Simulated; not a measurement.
GdNi:

```
Gd Ni
1.0
     1.88900   -5.18250    0.00000
     1.88900    5.18250    0.00000
     0.00000    0.00000    4.22100
Gd Ni
2 2
Direct
  0.14000 0.86000 0.75000
  0.86000 0.14000 0.25000
  0.42800 0.57200 0.75000
  0.57200 0.42800 0.25000
```

```yaml
Program: an electronic-structure code
Task: relaxation of cell and atoms
Functional: PBE
Dispersion: D3(BJ)
Potentials_or_basis: built-in PAW
Cutoff: "420 eV (not typed: the program's choice for these potentials)"
k_mesh: 8 × 8 × 6
Occupations: fermi-dirac, width 0.05 eV
Spin: collinear spin, ferromagnetic start
Starting_moments: "[7.0, 7.0, 1.0, 1.0] μB"
```

At the start: volume 20.66 Å³/atom.

Question: Where does the relaxation end?

Answer: It ends after 7 steps and the volume is 19.63 Å³/atom (-5.0 %); space group Cmcm (No. 63, to 0.05 Å); moment 14.41 μB per cell.

Step by step:
```csv
step,energy change (eV),largest force (eV/Å),volume (Å³)
1,0.0000,0.1098,82.65
2,-0.0278,0.0678,76.00
3,-0.0493,0.0067,78.77
4,-0.0496,0.0126,78.55
5,-0.0497,0.0078,78.52
6,-0.0497,0.0007,78.52
7,-0.0488,0.0006,78.52
```

Final structure:
```xyz
4
Lattice="1.8497 -5.0701 0.0000 1.8497 5.0701 0.0000 0.0000 0.0000 4.1861" Properties=species:S:1:pos:R:3 pbc="T T T"
Gd    1.8497    3.6529    3.1396
Gd    1.8497   -3.6529    1.0465
Ni    1.8497    0.7509    3.1396
Ni    1.8497   -0.7509    1.0465
```

Caveat: the plane-wave basis is chosen anew once the cell has moved, so the energies of steps on either side of that aren't comparable; without U or exact exchange the f levels are misplaced, which can shift volumes; pairwise dispersion overbinds metals, which lowers pressure and volume.

The PBE+D3(BJ) cell relaxation behind this (4 atoms in its input) needed 71 s on 2 threads of AMD EPYC 9R45 (Zen 5), with a peak memory of 0.86 GiB. The command was `dft run input.yaml --threads 2 --pin off --max-ram 5632MiB --backend cpu --events-out ev --progress --plain --runs-dir out`. The host was shared, and the program was a development build.
